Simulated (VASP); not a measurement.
SnPt under changes of volume

One of the cells (20.210 Å³/atom); the others are scaled copies at fixed shape and fractional positions:

```
CELL_PARAMETERS angstrom
4.12856 0.00000 0.00000
-2.06428 3.57544 0.00000
0.00000 0.00000 5.47653
ATOMIC_POSITIONS crystal
Pt 0.00000 0.00000 0.50000
Pt 0.00000 0.00000 0.00000
Sn 0.66667 0.33333 0.75000
Sn 0.33333 0.66667 0.25000
```

```yaml
Program: VASP 6.6.1
Functional: PBEsol
Potentials_or_basis: VASP PAW PBE potentials, release 64 (Pt, Sn_d)
Cutoff: 520 eV
k_mesh: 8 × 8 × 5
Occupations: fermi-dirac, width 0.05 eV
Spin: no spin polarisation
```

```csv
volume (Å³/atom),energy over the lowest point (meV/atom),pressure (GPa)
18.625,?,?
19.022,24.97,8.7
19.418,8.12,4.9
20.210,0.00,-1.5
20.607,6.76,-4.1
21.003,19.62,-6.4
```

Q: What does the run at 18.625 Å³/atom give?

A: Energy over the lowest point 51.82 meV/atom; pressure 13.0 GPa.

Worked out: A Birch-Murnaghan fit of order 3 (a polynomial in V^(-2/3)) to the other rows has its minimum at 20.02 Å³/atom with B0 = V·E''(V) = 150 GPa and B' = 5.3 at fixed shape and positions, which overstates the stiffness. It gives 51.95 meV/atom at 18.625 Å³/atom, against the run's 51.82, and -dE/dV = 13.1 GPa, against 13.0.

Energies are extrapolated to zero smearing.

Caveats: the PAW data sets were made with another functional, which shifts forces and pressure a little.

Cost: 6 timed runs behind this (PBEsol equation of state; inputs of 4 atoms) needed 50 to 51 s of wall time each (median 50 s), on one MPI rank of AMD EPYC 9R45 (Zen 5). Launch command: `mpirun -np 1 vasp_std > vasp.out`. The hosts were shared, so the times are rough.
